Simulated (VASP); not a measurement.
## TiRh: single point with PBE

TiRh:

```
Ti Rh
1.0
     3.13427    0.00000    0.00000
     0.00000    3.13427    0.00000
     0.00000    0.00000    3.13427
Ti Rh
1 1
Direct
  0.50000 0.50000 0.50000
  0.00000 0.00000 0.00000
```

The cell comes from a database or a generator and needn't be the stable form of this composition.

The cell isn't the ideal one: strained and moved within the space group.

- Program: VASP 6.6.1
- Task: single point
- Functional: PBE
- Potentials or basis: VASP PAW PBE potentials, release 64 (Ti_sv, Rh_pv)
- Cutoff: 520 eV
- k mesh: 14 × 14 × 14
- Occupations: gaussian, width 0.1 eV
- Spin: no spin polarisation
- Dipole correction: no
- Further INCAR settings: ALGO = Normal; EDIFF = 1e-07; NBANDS = 20

The pressure is -4.3 GPa. The band gap on the k mesh is none (metal or under the smearing width).

Levels at points of the mesh, in eV from the Fermi level:
| k point | band 10 | band 11 | band 12 | band 13 | band 14 | band 15 | band 16 | band 17 |
| --- | --- | --- | --- | --- | --- | --- | --- | --- |
| (0.00, 0.00, 0.00) | -5.01 | -2.30 | -2.30 | -2.30 | 0.72 | 0.72 | 2.31 | 2.31 |
| (0.50, 0.00, 0.00) | -3.52 | -2.58 | -2.58 | -1.67 | -1.09 | 0.25 | 0.25 | 0.45 |
| (0.50, 0.50, 0.00) | -3.53 | -3.53 | -0.84 | -0.09 | 0.64 | 0.64 | 1.10 | 2.22 |
| (0.50, 0.50, 0.50) | -3.94 | -1.77 | -1.77 | -1.77 | -0.78 | -0.78 | 2.28 | 2.28 |

It took 18 s on 1 thread of Intel(R) Xeon(R) 6975P-C (Granite Rapids), on a shared host, peak memory 0.19 GiB.
